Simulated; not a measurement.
AgI (Iodargyrite): the effect of functional

The system is AgI (Iodargyrite).

```
I Ag
1.0
     4.55919    0.00000    0.00000
    -2.27960    3.94838    0.00000
     0.00000    0.00000    7.46953
I Ag
2 2
Direct
  0.33333 0.66667 0.50000
  0.66667 0.33333 0.00000
  0.33333 0.66667 0.13000
  0.66667 0.33333 0.63000
```

The cell isn't the ideal one: volume scaled by 0.98.

Alike in all runs:

| Item | Value |
| --- | --- |
| Program | unnamed code |
| Task | single point |
| Potentials or basis | built-in PAW |
| k mesh | 7 × 7 × 4 |
| Occupations | fermi-dirac, width 0.05 eV |
| Spin | no spin polarisation |

```csv
functional,cutoff,gap on the mesh (eV),pressure (GPa),largest force (eV/Å)
PBEsol,420 eV (not typed: the program's choice for these potentials),1.24,-0.1,0.09
r2SCAN,500 eV (not typed: the program's choice for these potentials),1.87,1.9,0.09
LDA,420 eV (not typed: the program's choice for these potentials),?,?,?
```

Q: What does the run with functional LDA give?

A: gap on the mesh 1.09 eV; pressure -1.8 GPa; largest force 0.08 eV/Å.

Caveats: odd divisions of the mesh miss points on the zone boundary, where band edges often lie, so the gap on the mesh can be too wide; spin-orbit coupling is left out, which moves the levels of the heavy elements; the PAW data sets come from PBE, with cores solved anew for the run's functional, which leaves a small shift of forces and pressure.

Runs at the PBE level aren't shown here.

Wall time of the runs with 4 atoms in the input: LDA single point, 5.9 s; PBEsol single point, 6.4 s; r2SCAN single point, 20 s. They ran on 2 threads of Intel Xeon at 2.7 GHz. Launch command: `dft run input.yaml --threads 2 --pin off --max-ram 5632MiB --backend cpu --events-out ev --progress --plain --runs-dir out`. Each time covers all that its run computed. The hosts were shared, so the times are rough. The program was a development build.
